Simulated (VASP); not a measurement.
# AlAs (F-43m) in VASP: further runs, part 2 of 2

VASP 6.6.1.

## 4. Relaxation of cell and atoms, PBE, collinear spin, ferromagnetic start

This run uses another cell than the first one, of 9.08 Å³/atom, 0.400 times its volume.

INCAR

```
PREC = Accurate ; ENCUT = 520
EDIFF = 1E-6 ; ISMEAR = 0
SIGMA = 0.1 ; LREAL = False
LASPH = True ; NELM = 120
ALGO = Normal ; ISIF = 3
LWAVE = False ; LCHARG = False
ISPIN = 2 ; MAGMOM = 1 0
LORBIT = 11 ; LMAXMIX = 4
GGA = PE ; IBRION = 2
NSW = 90 ; EDIFFG = -0.01
```

KPOINTS

```
Automatic mesh
0
Gamma
  11 11 11
```

POSCAR

```
NiO
1.0
    0.0000000000      2.0859016400      2.0859016400
    2.0859016400      0.0000000000      2.0859016400
    2.0859016400      2.0859016400      0.0000000000
Ni O
1 1
Direct
    0.0000000000      0.0000000000      0.0000000000
    0.5000000000      0.5000000000      0.5000000000
```

Potentials or basis: VASP PAW PBE potentials, release 64 (Ni, O).

Run with:

```console
> cat potpaw_PBE.64/Ni/POTCAR potpaw_PBE.64/O/POTCAR > POTCAR
> mpirun -np 1 vasp_std > vasp.out
```

OUTCAR:

```text
PREC = Accurate
   ENCUT = 520
   EDIFF = 1E-6
   ISMEAR = 0
   LREAL = False
   LASPH = True
   NELM = 120
   ISIF = 3
   ISPIN = 2
   LORBIT = 11
   GGA = PE
   IBRION = 2
   NSW = 90
   EDIFFG = -0.01

 ion  position               nearest neighbor table
   1  0.000  0.000  0.000-   2 2.09   2 2.09   2 2.09   2 2.09   2 2.09   2 2.09
   2  0.500  0.500  0.500-   1 2.09   1 2.09   1 2.09   1 2.09   1 2.09   1 2.09

  LATTYP: Found a face centered cubic cell.
 ALAT       =     4.1718032800

  Lattice vectors:

 A1 = (   0.0000000000,   2.0859016400,   2.0859016400)
 A2 = (   2.0859016400,   0.0000000000,   2.0859016400)
 A3 = (   2.0859016400,   2.0859016400,   0.0000000000)

Analysis of symmetry for initial positions (statically):
=====================================================================
 Subroutine PRICEL returns:
 Original cell was already a primitive cell.

 Routine SETGRP: Setting up the symmetry group for a
 face centered cubic supercell.

 Subroutine GETGRP returns: Found 48 space group operations
 (whereof 48 operations were pure point group operations)
 out of a pool of 48 trial point group operations.

The static configuration has the point symmetry O_h .

Analysis of symmetry for dynamics (positions and initial velocities):
=====================================================================
 Subroutine PRICEL returns:
 Original cell was already a primitive cell.

 Routine SETGRP: Setting up the symmetry group for a
 face centered cubic supercell.

 Subroutine GETGRP returns: Found 48 space group operations
 (whereof 48 operations were pure point group operations)
[... 253 lines left out ...]
 cond. band min:       7.4776146901   @ k =   0.0909   0.0909   0.0000
 fundamental gap:      0.0104039823
 Fermi energy:         7.4743100026

 spin component 1

 k-point     1 :       0.0000    0.0000    0.0000
  band No.  band energies     occupation
      1     -12.6003      1.00000
      2       4.3720      1.00000
      3       4.3720      1.00000
      4       4.6326      1.00000
      5       4.6326      1.00000
      6       4.6326      1.00000
      7       4.8896      1.00000
      8       4.8897      1.00000
      9       4.8897      1.00000
     10       8.8967      0.00000
     11      25.2773      0.00000
     12      26.2244      0.00000
     13      26.2244      0.00000
[... 356 lines left out ...]
      2       1.0909      1.00000
      3       2.1596      1.00000
      4       2.8498      1.00000
      5       4.9460      1.00000
      6       5.2018      1.00000
      7       5.8688      1.00000
      8       5.9228      1.00000
      9       7.3392      0.97198
     10      12.5947      0.00000
     11      19.5787      0.00000
     12      20.4491      0.00000
     13      23.6097      0.00000

 [... further k-points ...]

 spin component 2

 k-point     1 :       0.0000    0.0000    0.0000
  band No.  band energies     occupation
      1     -12.1497      1.00000
      2       5.1513      1.00000
      3       5.1513      1.00000
      4       5.1513      1.00000
      5       5.7161      1.00000
      6       5.7164      1.00000
      7       5.7164      1.00000
      8       6.9607      1.00000
      9       6.9610      1.00000
     10       9.2499      0.00000
     11      25.2135      0.00000
     12      26.4385      0.00000
     13      26.4388      0.00000
[... 397 lines left out ...]
  FREE ENERGIE OF THE ION-ELECTRON SYSTEM (eV)
  ---------------------------------------------------
  free  energy   TOTEN  =       -11.4803544532 eV

  energy  without entropy=      -11.4745917746  energy(sigma->0) =      -11.47747311

 reached required accuracy - stopping structural energy minimisation

 total charge

# of ion       s       p       d       tot
------------------------------------------
    1        0.324   0.385   8.226   8.935
    2        1.557   3.411   0.000   4.969
--------------------------------------------------
tot          1.881   3.796   8.226  13.903

 magnetization (x)

# of ion       s       p       d       tot
------------------------------------------
    1        0.011   0.015   1.441   1.467
    2        0.027   0.248   0.000   0.275
--------------------------------------------------
tot          0.039   0.262   1.441   1.742
```

It took 46 s on 1 thread of AMD EPYC 9R14 (Zen 4), shared host; peak memory 0.14 GiB.

Results:

| Item | Value |
| --- | --- |
| Free energy | -11.4804 eV |
| Relaxed volume | 9.36 Å³/atom |
| Relaxed cell | a = 2.980 Å, b = 2.980 Å, c = 2.980 Å, α = 60.00°, β = 60.00°, γ = 60.00° |
| Space group after relaxing (to 0.05 Å) | Fm-3m (No. 225) |
| Energy gained by relaxing | 4.5 meV/atom |
| Ionic steps | 3 |
| Pressure after relaxing | 0.1 GPa |
| Band gap on the k mesh | none (metal or under the smearing width) |
| Net moment | 1.79 μB per cell |
| Site moments | Ni +1.47; O +0.28 μB |
| Valence electrons inside the program's atomic spheres | Ni 8.94; O 4.97 |

The path:
```
step  energy change (eV)  largest force (eV/Å)  pressure (GPa)  volume (Å³)
   1              0.0000                0.0000            5.11        18.15
   2             -0.0077                0.0000           -1.97        18.92
   3             -0.0090                0.0000            0.08        18.71
```

Final structure:
```
CELL_PARAMETERS angstrom
0.00000 2.10716 2.10716
2.10716 0.00000 2.10716
2.10716 2.10716 0.00000
ATOMIC_POSITIONS crystal
Ni 0.00000 0.00000 0.00000
O 0.50000 0.50000 0.50000
```

Caveat: a cell with one magnetic atom can't hold antiferromagnetic order, which such compounds often take; semilocal functionals often make such compounds metallic where correlation or magnetic order opens a gap, which also shifts bond lengths.

## 5. Relaxation of cell and atoms, PBE, collinear spin, ferromagnetic start

This run uses another cell than the first one, of 9.36 Å³/atom, 0.413 times its volume.

INCAR

```
PREC = Accurate ; ENCUT = 520
EDIFF = 1E-7 ; ISMEAR = 0
SIGMA = 0.1 ; LREAL = False
LASPH = True ; NELM = 120
ALGO = Normal ; ISIF = 3
LWAVE = False ; LCHARG = False
ISPIN = 2 ; MAGMOM = 1 0
LORBIT = 11 ; LMAXMIX = 4
GGA = PE ; IBRION = 2
NSW = 60 ; EDIFFG = -0.005
POTIM = 0.3
```

KPOINTS is that of step 4.

POSCAR

```
NiO                                     
1.0
   -0.0000000000      2.1071611958      2.1071611958
    2.1071611958      0.0000000000      2.1071611958
    2.1071611958      2.1071611958     -0.0000000000
  Ni              O             
     1     1
Direct
     0.0000000000000000    0.0000000000000000    0.0000000000000000
     0.5000000000000000    0.5000000000000000    0.5000000000000000
```

Potentials or basis: VASP PAW PBE potentials, release 64 (Ni, O).

Run with:

```console
> cat potpaw_PBE.64/Ni/POTCAR potpaw_PBE.64/O/POTCAR > POTCAR
> mpirun -np 1 vasp_std > vasp.out
```

OUTCAR:

```text
PREC = Accurate
   ENCUT = 520
   EDIFF = 1E-7
   ISMEAR = 0
   LREAL = False
   LASPH = True
   NELM = 120
   ISIF = 3
   ISPIN = 2
   LORBIT = 11
   GGA = PE
   IBRION = 2
   NSW = 60
   EDIFFG = -0.005
   POTIM = 0.3

 ion  position               nearest neighbor table
   1  0.000  0.000  0.000-   2 2.11   2 2.11   2 2.11   2 2.11   2 2.11   2 2.11
   2  0.500  0.500  0.500-   1 2.11   1 2.11   1 2.11   1 2.11   1 2.11   1 2.11

  LATTYP: Found a face centered cubic cell.
 ALAT       =     4.2143223916

  Lattice vectors:

 A1 = (   0.0000000000,   2.1071611958,   2.1071611958)
 A2 = (   2.1071611958,   0.0000000000,   2.1071611958)
 A3 = (   2.1071611958,   2.1071611958,   0.0000000000)

Analysis of symmetry for initial positions (statically):
=====================================================================
 Subroutine PRICEL returns:
 Original cell was already a primitive cell.

 Routine SETGRP: Setting up the symmetry group for a
 face centered cubic supercell.

[... 952 lines left out ...]
      3       3.3692      1.00000
      4       3.3982      1.00000
      5       6.0562      1.00000
      6       6.5844      1.00000
      7       6.7113      1.00000
      8       7.5503      0.14240
      9       9.3045      0.00000
     10      13.0360      0.00000
     11      19.8055      0.00000
     12      20.8235      0.00000
     13      24.0313      0.00000

 [... further k-points ...]
[... 5 lines left out ...]
  --------------------------------------------------------------------------------------
  -------------------------------------------------------------------------------------
  Total        0.0039788      0.0039788      0.0039788     -0.0000000      0.0000000      0.0000000
  in kB        0.3406716      0.3406716      0.3406716     -0.0000000      0.0000000      0.0000000
  external PRESSURE =       0.3406716 kB  Pullay stress =       0.0000000 kB

 VOLUME and BASIS-vectors are now :
 -----------------------------------------------------------------------------
  energy-cutoff  :      520.00
  volume of cell :       18.71
      direct lattice vectors                 reciprocal lattice vectors
     0.000000000  2.107161196  2.107161196    -0.237286070  0.237286070  0.237286070
     2.107161196  0.000000000  2.107161196     0.237286070 -0.237286070  0.237286070
     2.107161196  2.107161196  0.000000000     0.237286070  0.237286070 -0.237286070

 POSITION                                       TOTAL-FORCE (eV/Angst)
 -----------------------------------------------------------------------------------
      0.00000      0.00000      0.00000         0.000000     -0.000000      0.000000
      2.10716      2.10716      2.10716        -0.000000      0.000000     -0.000000
 -----------------------------------------------------------------------------------
    total drift:                                0.000000     -0.000000     -0.000000

  FREE ENERGIE OF THE ION-ELECTRON SYSTEM (eV)
  ---------------------------------------------------
  free  energy   TOTEN  =       -11.4811361974 eV

  energy  without entropy=      -11.4753761854  energy(sigma->0) =      -11.47825619

 reached required accuracy - stopping structural energy minimisation

 total charge

# of ion       s       p       d       tot
------------------------------------------
    1        0.324   0.385   8.226   8.935
    2        1.556   3.411   0.000   4.968
--------------------------------------------------
tot          1.880   3.796   8.226  13.902

 magnetization (x)

# of ion       s       p       d       tot
------------------------------------------
    1        0.011   0.015   1.441   1.467
    2        0.027   0.248   0.000   0.275
--------------------------------------------------
tot          0.039   0.262   1.441   1.742
```

OSZICAR:

```text
N       E                     dE             d eps       ncg     rms          rms(c)
DAV:   1     0.859610176052E+02    0.85961E+02   -0.78177E+03  3000   0.151E+03
DAV:   2    -0.819884897214E+01   -0.94160E+02   -0.83090E+02  3235   0.284E+02
DAV:   3    -0.136213918629E+02   -0.54225E+01   -0.52559E+01  3192   0.776E+01
DAV:   4    -0.136780949784E+02   -0.56703E-01   -0.56640E-01  3295   0.792E+00
[... 11 lines left out ...]
DAV:  16    -0.114811360075E+02   -0.23976E-05   -0.97816E-06  3663   0.952E-02    0.346E-03
DAV:  17    -0.114811361489E+02   -0.14141E-06   -0.19728E-06  3933   0.225E-02    0.320E-03
DAV:  18    -0.114811360360E+02    0.11291E-06   -0.61731E-07  3003   0.233E-02    0.215E-03
DAV:  19    -0.114811361765E+02   -0.14053E-06   -0.72620E-08  1491   0.731E-03    0.677E-04
DAV:  20    -0.114811361974E+02   -0.20898E-07   -0.22430E-08  1486   0.316E-03
   1 F= -.11481136E+02 E0= -.11478256E+02  d E =-.114811E+02  mag=     1.7868
```

Wall time 27 s (1 thread of AMD EPYC 9R14 (Zen 4), shared host); peak memory 0.13 GiB.

Results:

```yaml
Free_energy: -11.4811 eV
Pressure_after_relaxing: 0.0 GPa
Band_gap_on_the_k_mesh: none (metal or under the smearing width)
Net_moment: 1.79 μB per cell
Site_moments: Ni +1.47; O +0.28 μB
Valence_electrons_inside_the_program's_atomic_spheres: Ni 8.94; O 4.97
```

Final structure:
```
Ni O
1.0
     0.00000    2.10716    2.10716
     2.10716    0.00000    2.10716
     2.10716    2.10716    0.00000
Ni O
1 1
Direct
  0.00000 0.00000 0.00000
  0.50000 0.50000 0.50000
```

Caveat: the relaxation stopped at its first step, so nothing moved; a cell with one magnetic atom can't hold antiferromagnetic order, which such compounds often take; semilocal functionals often make such compounds metallic where correlation or magnetic order opens a gap, which also shifts bond lengths.
